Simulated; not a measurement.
Relaxed sheet of ZrS₃, cell area A = 18.416 Å²:

```xyz
8
Lattice="3.6104 0.0000 0.0000 0.0000 5.1008 0.0000 0.0000 0.0000 37.8629" Properties=species:S:1:pos:R:3 pbc="T T F"
S     0.9026    3.2270   15.9803
S     0.9026    1.1404   15.9824
Zr    2.7078    2.1848   17.5502
S     2.7078    4.7353   18.4401
S     0.9026    2.1852   19.4228
Zr    0.9026    4.7357   20.3127
S     2.7078    0.6793   21.8804
S     2.7078    3.6935   21.8826
```

Method: DFT PBE+D3(BJ), scalar-relativistic, plane waves, PAW. Plane waves to 420 eV, a k mesh through Γ of 8×6×1 on the computed 8-atom cell and Gaussian smearing (0.02 eV); no spin polarisation. No periodic images along c.

Under strain along x with y held, atoms relaxed, stress positive in compression; ΔE is the free energy at this smearing, of which the stress is the derivative:

```csv
strain (%),σxx (N/m),σyy (N/m),ΔE (meV/cell),thickness (Å)
-2,2.751,0.293,31.00,5.951
+2,-2.455,-0.292,28.77,5.850
```

Problem. Which in-plane elastic constants follow from the stresses?

Solution. Central differences over Δε = 0.04 give C11 = 130.1 N/m from the stress along the strain and C12 = 14.6 N/m from the stress across it.

Problem. Do the energies agree?

Solution. The second difference [ΔE(−ε) + ΔE(+ε)]/(A·ε²) = (31.00 + 28.77) meV/(18.416 Å² × 0.0004) × 16.02 N/m per eV/Å² = 130.0 N/m should equal C11 = 130.1 N/m; they differ by 0.1 %, so the two routes agree. The stress in compression and in tension differ in size because of the third-order constants.

Problem. The unstrained thickness between the outer atoms is 5.902 Å. How does it respond?

Solution. d ln t/dε = (5.850 − 5.951)/(5.902 × 0.04) = -0.43: the sheet thins as it is stretched, as its bonds turn towards the plane.

Problem. The gap on the k mesh is 0.855 eV at −2 %, 1.080 eV unstrained and 1.277 eV at +2 %. What is its slope?

Solution. On the stretched side 98 meV a percent, on the compressed side 113 meV a percent.

Stretching the sheet along x lengthens the Zr–S chains, so the strain acts on the strong metal–sulfur framework, while the S–S pairs lie across it and are barely loaded. The small C12 beside C11 shows weak coupling between the two in-plane directions; the puckered layer instead accommodates much of the strain by changing thickness.

The gap widens steadily from compression to tension. In this d⁰ compound, with sulfur present as both sulfide and disulfide, the valence edge is mainly S 3p and the conduction edge mainly Zr 4d. Longer repeats along the chain weaken the overlap within each set of states and probably narrow both bands, drawing their edges apart. The steeper change under compression fits an overlap that grows ever faster as atoms approach. The unstrained gap of 1.080 eV is well below the accepted value for ZrS₃, as expected of a semilocal functional, so the direction of the shift is better supported than the gap itself. Whether the sheet is stiffer along the chains than across them remains open without C22.

Wall times with 8 atoms in the input, where recorded: PBE+D3(BJ) cell relaxation (2 runs), 87 s to 1.7 min each; PBE+D3(BJ) relaxation (3 runs), 2.8 to 3.6 min each. They ran on 2 threads of various Arm Neoverse and Intel Xeon processors. Launch command: `dft run input.yaml --threads 2 --pin off --max-ram 5120MiB --backend cpu --events-out ev --progress --plain --runs-dir out`. Each time covers all that its run computed. The hosts were shared, so the times are rough. The program was a development build.
